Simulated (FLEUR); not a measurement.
Runs of FLEUR MaX-R8.1 (later development tree) on CrB. It takes space group Cmcm (No. 63, orthorhombic). Conventional cell: a = 2.969 Å, b = 7.858 Å, c = 2.932 Å, α = 90.00°, β = 90.00°, γ = 90.00°. Around Cr (site symmetry m2m) lie 7 B at 2.18 to 2.28 Å. Around B (site symmetry m2m) lie 2 B at 1.79 Å. 

| U | gap on the mesh (eV) | moment (μB) |
| --- | --- | --- |
| Cr d U = 3 eV | none | 2.03 |
| Cr d U = 5 eV | none | 3.20 |
| Cr d U = 6 eV | none | 4.55 |
| Cr d U = 4 eV | none | (a) |

Alike in all rows: task single point; level PBEsol+U; potentials or basis all-electron, FLAPW; spin collinear, ferromagnetic start; cell as given; k mesh 8 × 8 × 7; smearing fermi-dirac 0.05 eV; kmax 4.65 1/bohr.

**Question.** Estimate the missing entries.

**Answer.** (a) 2.64.

Caveats: the U is typed as a test and isn't derived for this compound.

A gap of «none» marks a metal or a gap under the smearing width.

Cost: 4 timed runs behind this (PBEsol+U single point; inputs of 4 atoms) took 10 to 18 min of wall time each, on one thread of Intel Xeon Platinum 8259CL (Skylake/Cascade Lake). Launch command: `inpgen -f crystal.txt -profile fastHighL; fleur_MPI`. The hosts were shared with other jobs.
